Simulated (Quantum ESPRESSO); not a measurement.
# MgO (Periclase): phonons by linear response

How does MgO (Periclase) vibrate, and is this structure a minimum?

Method: DFT LDA, scalar-relativistic, plane waves, PseudoDojo norm-conserving pseudopotentials, in Quantum ESPRESSO 7.5.

Experimental background.

“Disentangling orbital and spin exchange interactions for Co2+ on a rocksalt lattice” (2018, arxiv:1807.05012) reports for MgO, rocksalt, by powder X-ray diffraction (polycrystalline end member, 300 K): lattice constant a (cubic cell parameter) 4.2118 ± 0.0001 Å [room-temperature value].

For MgO, rocksalt (wedged single crystal slab, 295 K), “Infrared Optical Properties of Ferropericlase (Mg1-xFexO): Experiment and Theory” (2007, arxiv:0704.2267) gives, by infrared reflectance, oscillator fit: ε∞ (high-frequency dielectric constant) 2.95 ± 0.1; infrared mode (TO phonon at Gamma (T1u)) 396.5 cm⁻¹.

The database entry behind the starting cell differs from later determinations by our own check (about 0.1 % long), so it need not match the best structure at ambient conditions.

## (1) Set-up

It takes space group Fm-3m (No. 225, cubic). Conventional cell: a = 4.217 Å, b = 4.217 Å, c = 4.217 Å, α = 90.00°, β = 90.00°, γ = 90.00°. Nearest to Mg lie 6 O at 2.11 Å. O has 6 Mg at 2.11 Å nearest. Farther neighbours and most contacts between anions are not listed.

## (2) A first look

A cheap run with smearing and empty bands tells whether the crystal has a gap, which decides between fixed occupations and smearing later on.

Contents of probe.in:

```
&control
   calculation = 'scf'
   prefix = 'x'
   outdir = './tmp'
   pseudo_dir = './pseudo'
   tprnfor = .true.
   tstress = .true.
   verbosity = 'high'
/
&system
   ibrav = 0
   nat = 2
   ntyp = 2
   ecutwfc = 92.0
   occupations = 'smearing'
   smearing = 'gaussian'
   degauss = 0.01
/
&electrons
   conv_thr = 1.0d-07
   mixing_beta = 0.7
   electron_maxstep = 100
/
ATOMIC_SPECIES
 Mg     24.3050  Mg.upf
 O      15.9990  O.upf
CELL_PARAMETERS angstrom
    -2.108500000    0.000000000    2.108500000
     0.000000000    2.108500000    2.108500000
    -2.108500000    2.108500000    0.000000000
ATOMIC_POSITIONS crystal
 Mg     0.000000000   0.000000000   0.000000000
 O      0.500000000   0.500000000   0.500000000
K_POINTS automatic
 8 8 8 0 0 0
```

Launch:

```sh
> OMP_NUM_THREADS=1 mpirun -n 4 pw.x -nk 4 -in probe.in > probe.out
```

Output:

```text
[banners, grids, parts of the stress and lines that vanish by symmetry left out]
Program PWSCF v.7.5
     Message from routine setup:
     using ibrav=0 with symmetry is DISCOURAGED, use correct ibrav instead
[...]
kinetic-energy cutoff     =      92.0000  Ry
     charge density cutoff     =     368.0000  Ry
     scf convergence threshold =      1.0E-07
[...]
Exchange-correlation= SLA  PW   NOGX NOGC
                           (   1   4   0   0   0   0   0)
[...]
48 Sym. Ops., with inversion, found
[...]
(     0          1          0      )
                  (     0          0          1      )
[...]
(  0.0000000  1.0000000  0.0000000 )
                  ( -0.0000000 -0.0000000  1.0000000 )
[...]
(     1          0         -1      )
                  (     0          0         -1      )
[...]
( -0.0000000 -1.0000000 -0.0000000 )
[...]
(     0          1         -1      )
                  (     0          1          0      )
[...]
( -1.0000000  0.0000000  0.0000000 )
                  (  0.0000000  1.0000000 -0.0000000 )
[...]
number of k points=    29  Gaussian smearing, width (Ry)=  0.0100
[...]
End of self-consistent calculation
[...]
the Fermi energy is    10.1911 ev
!    total energy              =    -151.83408227 Ry
[...]
convergence has been achieved in   7 iterations
[...]
atom    1 type  1   force =     0.00000000    0.00000000   -0.00000000
     atom    2 type  2   force =     0.00000000   -0.00000000    0.00000000
[...]
Total force =     0.000000     Total SCF correction =     0.000000
[...]
total   stress  (Ry/bohr**3)                   (kbar)     P=      -64.73
[...]
XML data file, charge density, pseudopotentials, collected wavefunctions

   JOB DONE.
```

Run time: 3 s. Hardware: 4 MPI ranks of Arm Neoverse V1, shared host.

Numbers from this step:

```
volume per atom   : 9.374 Å³
pressure          : -6.473 GPa
gap on the k-mesh : 4.655 eV
```

A gap of 4.7 eV opens on this mesh, so the crystal is taken as an insulator; the start stands at -6.5 GPa.

## (3) Relaxing the cell and atoms

The relaxation runs at a cutoff a fifth above that of the response, since stress converges more slowly with the basis than frequencies do. Forces and stress are brought to rest with tight thresholds.

Contents of relax.in:

```
&control
   calculation = 'vc-relax'
   prefix = 'x'
   outdir = './tmp'
   pseudo_dir = './pseudo'
   tprnfor = .true.
   tstress = .true.
   forc_conv_thr = 2.0d-05
   etot_conv_thr = 1.0d-07
   nstep = 40
/
&system
   ibrav = 0
   nat = 2
   ntyp = 2
   ecutwfc = 110
   occupations = 'fixed'
   nbnd = 10
/
&electrons
   conv_thr = 1.0d-11
   mixing_beta = 0.7
   electron_maxstep = 100
/
&ions
/
&cell
   press_conv_thr = 0.2
/
ATOMIC_SPECIES
 Mg     24.3050  Mg.upf
 O      15.9990  O.upf
CELL_PARAMETERS angstrom
    -2.108500000    0.000000000    2.108500000
     0.000000000    2.108500000    2.108500000
    -2.108500000    2.108500000    0.000000000
ATOMIC_POSITIONS crystal
 Mg     0.000000000   0.000000000   0.000000000
 O      0.500000000   0.500000000   0.500000000
K_POINTS automatic
 10 10 10 0 0 0
```

Launch:

```sh
> OMP_NUM_THREADS=1 mpirun -n 4 pw.x -nk 4 -in relax.in > relax.out
```

Output:

```text
[banners, grids, parts of the stress and lines that vanish by symmetry left out]
[banner, memory and clock lines left out]
Program PWSCF v.7.5

[...]
kinetic-energy cutoff     =     110.0000  Ry
     charge density cutoff     =     440.0000  Ry
     scf convergence threshold =      1.0E-11
[...]
energy convergence thresh.=      1.0E-07
     force convergence thresh. =      2.0E-05
     press convergence thresh. =      2.0E-01
     Exchange-correlation= SLA  PW   NOGX NOGC
                           (   1   4   0   0   0   0   0)
[...]
48 Sym. Ops., with inversion, found
[...]
number of k points=    47
[...]
End of self-consistent calculation
[...]
highest occupied, lowest unoccupied level (ev):     7.6475   12.3031
!    total energy              =    -151.83410832 Ry
[...]
convergence has been achieved in  12 iterations
[...]
atom    1 type  1   force =     0.00000000    0.00000000    0.00000000
     atom    2 type  2   force =     0.00000000    0.00000000    0.00000000
     Total force =     0.000000     Total SCF correction =     0.000000
[...]
total   stress  (Ry/bohr**3)                   (kbar)     P=      -64.28
[...]
number of bfgs steps    =   0
[...]
CELL_PARAMETERS (angstrom)
[...]
ATOMIC_POSITIONS (crystal)
Mg               0.0000000000        0.0000000000        0.0000000000
O                0.5000000000        0.5000000000        0.5000000000
[...]
New effective cutoffs (rho, wfc):  449.28  112.42
[...]
End of self-consistent calculation
[...]
highest occupied, lowest unoccupied level (ev):     8.0584   13.0421
!    total energy              =    -151.83520545 Ry
[...]
convergence has been achieved in   7 iterations
[...]
atom    1 type  1   force =    -0.00000000   -0.00000000    0.00000000
     atom    2 type  2   force =     0.00000000    0.00000000    0.00000000
     Total force =     0.000000     Total SCF correction =     0.000000
[...]
total   stress  (Ry/bohr**3)                   (kbar)     P=      -12.96
[...]
number of bfgs steps    =   1
[...]
CELL_PARAMETERS (angstrom)
[...]
ATOMIC_POSITIONS (crystal)
Mg               0.0000000000        0.0000000000       -0.0000000000
O                0.5000000000        0.5000000000        0.5000000000
[...]
New effective cutoffs (rho, wfc):  451.73  113.03
[...]
End of self-consistent calculation
[...]
highest occupied, lowest unoccupied level (ev):     8.1623   13.2292
!    total energy              =    -151.83524660 Ry
[...]
convergence has been achieved in   7 iterations
[...]
atom    1 type  1   force =     0.00000000   -0.00000000   -0.00000000
     atom    2 type  2   force =    -0.00000000    0.00000000    0.00000000
     Total force =     0.000000     Total SCF correction =     0.000000
[...]
total   stress  (Ry/bohr**3)                   (kbar)     P=        0.87
[...]
number of bfgs steps    =   2
[...]
CELL_PARAMETERS (angstrom)
[...]
ATOMIC_POSITIONS (crystal)
[...]
New effective cutoffs (rho, wfc):  451.57  113.00
[...]
End of self-consistent calculation
[...]
highest occupied, lowest unoccupied level (ev):     8.1558   13.2175
!    total energy              =    -151.83524678 Ry
[...]
convergence has been achieved in   5 iterations
[...]
atom    1 type  1   force =    -0.00000000   -0.00000000    0.00000000
     atom    2 type  2   force =     0.00000000    0.00000000   -0.00000000
     Total force =     0.000000     Total SCF correction =     0.000000
[...]
total   stress  (Ry/bohr**3)                   (kbar)     P=       -0.01
[...]
number of bfgs steps    =   3
[...]
small trust_radius: resetting bfgs history
[...]
CELL_PARAMETERS (angstrom)
[...]
ATOMIC_POSITIONS (crystal)
[...]
New effective cutoffs (rho, wfc):  451.57  113.00
[...]
End of self-consistent calculation
[...]
highest occupied, lowest unoccupied level (ev):     8.1558   13.2176
!    total energy              =    -151.83524678 Ry
[...]
convergence has been achieved in   2 iterations
[...]
atom    1 type  1   force =     0.00000000   -0.00000000    0.00000000
     atom    2 type  2   force =    -0.00000000    0.00000000   -0.00000000
     Total force =     0.000000     Total SCF correction =     0.000000
[...]
total   stress  (Ry/bohr**3)                   (kbar)     P=       -0.00
[...]
bfgs converged in   5 scf cycles and   4 bfgs steps
[...]
End of BFGS Geometry Optimization
     Final enthalpy           =    -151.8352467799 Ry
     File ./tmp/x.bfgs deleted, as requested
[...]
CELL_PARAMETERS (angstrom)
[...]
ATOMIC_POSITIONS (crystal)
Mg               0.0000000000        0.0000000000       -0.0000000000
O                0.5000000000        0.5000000000        0.5000000000
[...]
Final scf calculation at the relaxed structure.
[...]
kinetic-energy cutoff     =     110.0000  Ry
     charge density cutoff     =     440.0000  Ry
     scf convergence threshold =      1.0E-13
[...]
press convergence thresh. =      2.0E-01
     Exchange-correlation= SLA  PW   NOGX NOGC
                           (   1   4   0   0   0   0   0)
[...]
48 Sym. Ops., with inversion, found
[...]
number of k points=    47
[...]
End of self-consistent calculation
[...]
highest occupied, lowest unoccupied level (ev):     8.1558   13.2176
!    total energy              =    -151.83524490 Ry
[...]
convergence has been achieved in  12 iterations
[...]
atom    1 type  1   force =     0.00000000    0.00000000    0.00000000
     atom    2 type  2   force =     0.00000000   -0.00000000    0.00000000
     Total force =     0.000000     Total SCF correction =     0.000000
[...]
total   stress  (Ry/bohr**3)                   (kbar)     P=        0.02
[...]
XML data file, charge density, pseudopotentials, collected wavefunctions
```

It took 25 s on 4 MPI ranks.

The steps of the relaxation:

```
step  energy less that of the first step (eV)  largest force (eV/Å)  pressure (GPa)  volume (Å³)
   1                                   0.0000                0.0000           -6.43        18.75
   2                                  -0.0149                0.0000           -1.30        18.14
   3                                  -0.0155                0.0000            0.09        17.99
   4                                  -0.0155                0.0000            0.00        18.00
   5                                  -0.0155                0.0000            0.00        18.00
   6                                  -0.0155                0.0000            0.00        18.00
```

```
conventional cell, symmetrised  before  after  change
                         a (Å)   4.217  4.160  -1.3 %
                         b (Å)   4.217  4.160  -1.3 %
                         c (Å)   4.217  4.160  -1.3 %
              volume (Å³/atom)    9.37   9.00  -4.0 %
```

The relaxed structure:

```cif
data_structure
_symmetry_space_group_name_H-M 'P 1'
_symmetry_Int_Tables_number 1
_cell_length_a 2.9418
_cell_length_b 2.9418
_cell_length_c 2.9418
_cell_angle_alpha 60.000
_cell_angle_beta 60.000
_cell_angle_gamma 60.000
_cell_volume 18.00
loop_
_atom_site_label
_atom_site_type_symbol
_atom_site_fract_x
_atom_site_fract_y
_atom_site_fract_z
_atom_site_occupancy
Mg1 Mg 0.00000 0.00000 0.00000 1
O2 O 0.50000 0.50000 0.50000 1
```

The last row of the table of steps is pw.x's closing run on a basis chosen anew for the final cell, so its energy can jump.

Numbers from this step:

| Item | Value |
| --- | --- |
| volume per atom | 9.001 Å³ |
| pressure | 0.002 GPa |
| gap on the k-mesh | 5.062 eV |

The volume changes by -4.0 % from the cell with which this run began.

## (4) Ground state

The response is built on this ground state, so it is converged far tighter than an energy would need. With a gap, occupations are fixed, which also allows the response to an electric field.

Contents of scf.in:

```
&control
   calculation = 'scf'
   prefix = 'x'
   outdir = './tmp'
   pseudo_dir = './pseudo'
   tprnfor = .true.
   tstress = .true.
/
&system
   ibrav = 0
   nat = 2
   ntyp = 2
   ecutwfc = 92.0
   occupations = 'fixed'
   nbnd = 10
/
&electrons
   conv_thr = 1.0d-12
   mixing_beta = 0.7
   electron_maxstep = 100
/
ATOMIC_SPECIES
 Mg     24.3050  Mg.upf
 O      15.9990  O.upf
CELL_PARAMETERS angstrom
    -2.080158487    0.000000000    2.080158487
     0.000000000    2.080158487    2.080158487
    -2.080158487    2.080158487    0.000000000
ATOMIC_POSITIONS crystal
 Mg     0.000000000   0.000000000   0.000000000
 O      0.500000000   0.500000000   0.500000000
K_POINTS automatic
 12 12 12 0 0 0
```

Launch:

```sh
> OMP_NUM_THREADS=1 mpirun -n 4 pw.x -nk 4 -in scf.in > scf.out
```

Output:

```text
[banners, grids, parts of the stress and lines that vanish by symmetry left out]
[banner, memory and clock lines left out]
Program PWSCF v.7.5

[...]
kinetic-energy cutoff     =      92.0000  Ry
     charge density cutoff     =     368.0000  Ry
     scf convergence threshold =      1.0E-12
[...]
Exchange-correlation= SLA  PW   NOGX NOGC
                           (   1   4   0   0   0   0   0)
[...]
48 Sym. Ops., with inversion, found
[...]
number of k points=    72
[...]
End of self-consistent calculation
[...]
highest occupied, lowest unoccupied level (ev):     8.1559   13.2177
!    total energy              =    -151.83521977 Ry
[...]
convergence has been achieved in  13 iterations
[...]
atom    1 type  1   force =     0.00000000   -0.00000000    0.00000000
     atom    2 type  2   force =     0.00000000    0.00000000    0.00000000
     Total force =     0.000000     Total SCF correction =     0.000000
[...]
total   stress  (Ry/bohr**3)                   (kbar)     P=       -0.08
[...]
XML data file, charge density, pseudopotentials, collected wavefunctions
```

Wall time 8 s (4 MPI ranks); 32 s of CPU time.

This step gave:

| Quantity | Value |
| --- | --- |
| pressure | -0.008 GPa |

The cell stands at -0.008 GPa, close enough for phonons.

(Continued in part 2 of 5.)

[Host names and launcher messages were left out of these logs when they were recorded.]

[Logs are printed without paths, hosts, clocks, repeated set-up lines and the standing remarks that a program may print on its own settings, such as how far it seeks lower states.]

[Hosts, paths, dates, database ids (printed as entryN), source tags and the programs' standing remarks are cut or masked in the printed files.]
